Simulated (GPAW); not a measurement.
Crystal: BaFeO3.

```xyz
5
Lattice="4.0200 0.0000 0.0000 0.0000 4.0200 0.0000 0.0000 0.0000 4.0200" Properties=species:S:1:pos:R:3 pbc="T T T"
Ba    0.0000    0.0000    0.0000
Fe    2.0100    2.0100    2.0100
O     2.0100    0.0000    2.0100
O     0.0000    2.0100    2.0100
O     2.0100    2.0100    0.0000
```

Program: GPAW 26.7.0. Alike in all runs: task band structure; spin collinear, ferromagnetic start; cell as given; k mesh 6 × 6 × 6; cutoff (eV) 800; smearing fermi-dirac 0.05 eV.

Q: Order these runs on this cell by their pressure, lowest first.
A. level PBEsol+U; potentials or basis PAW data sets generated in the run's folder for this functional, pw; U Fe d U = 6 eV; band points 60
B. level LDA; potentials or basis the program's PAW data sets (release 1.2.1) made for this functional, pw; band points 80
C. level PBEsol+U; potentials or basis PAW data sets generated in the run's folder for this functional, pw; U Fe d U = 1 eV; band points 60
D. level PBEsol+U; potentials or basis PAW data sets generated in the run's folder for this functional, pw; U Fe d U = 8 eV; band points 60
E. level PBEsol+U; potentials or basis PAW data sets generated in the run's folder for this functional, pw; U Fe d U = 4 eV; band points 60

A: B (-16.0 GPa), C (-9.0 GPa), E (-5.4 GPa), A (-2.9 GPa), D (-1.2 GPa).

Caveats: a cell with one magnetic atom can't hold antiferromagnetic order, which such compounds often take.

Not every run made on this cell is shown here.

Wall time of the runs with 5 atoms in the input: PBEsol+U band structure (4 runs), 4 to 4.2 min each; LDA band structure, 4.9 min. They ran on one thread of Arm Neoverse V2. This isn't a like-for-like benchmark. The hosts were shared with other jobs.
